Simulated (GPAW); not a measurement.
Equation of state of SrFeO3 under PBEsol

```cif
data_structure
_symmetry_space_group_name_H-M 'P 1'
_symmetry_Int_Tables_number 1
_cell_length_a 3.8288
_cell_length_b 3.8288
_cell_length_c 3.8288
_cell_angle_alpha 90.000
_cell_angle_beta 90.000
_cell_angle_gamma 90.000
_cell_volume 56.13
loop_
_atom_site_label
_atom_site_type_symbol
_atom_site_fract_x
_atom_site_fract_y
_atom_site_fract_z
_atom_site_occupancy
Sr1 Sr 0.00000 0.00000 0.00000 1
Fe1 Fe 0.50000 0.50000 0.50000 1
O1 O 0.50000 0.50000 0.00000 1
O2 O 0.50000 0.00000 0.50000 1
O3 O 0.00000 0.50000 0.50000 1
```

The cell is a database's computed one, not the measured one.

The cell was scaled at fixed shape and fractions and run with GPAW, PAW data sets generated for this functional, cutoff 800 eV; PBEsol, k mesh 6 × 6 × 6 on the cell of 5 atoms, fermi-dirac occupations of 0.05 eV, collinear spin, ferromagnetic start, no spin-orbit coupling. Energies are those that the program minimises, any entropy of the smearing included. For a metal such a mesh isn't converged to the digits shown. The magnetic state is the one that the start led to, which needn't be the lowest.

```tsv
V (Å³/atom)	energy over the lowest row (meV/atom)
10.5524	7.36
10.7769	?
11.0014	0.00
11.2259	2.77
11.4505	9.42
11.6750	19.59
11.8995	32.56
```

Question: Fit the third-order Birch-Murnaghan form, give V0, B0 and B′, and predict the energy left open.

Answer: With y = (V0/V)^(2/3), E = E0 + (9 V0 B0/16) [(y - 1)³ B′ + (y - 1)² (6 - 4y)]. Least squares through the rows shown give V0 = 10.9576 Å³/atom, E0 = -0.13 meV, B0 = 149.9 GPa (1 eV/Å³ = 160.218 GPa) and B′ = 4.33, with a largest miss of 0.09 meV, so B0 and B′ are loose. At V = 10.7769 the form with these constants gives 1.31 meV; the run gave 1.27 meV an atom.

The PBEsol equation of state behind this (5 atoms in its input) took 11 min on one thread of Intel Xeon at 2.7 GHz. The host was shared with other jobs, which can slow a run.
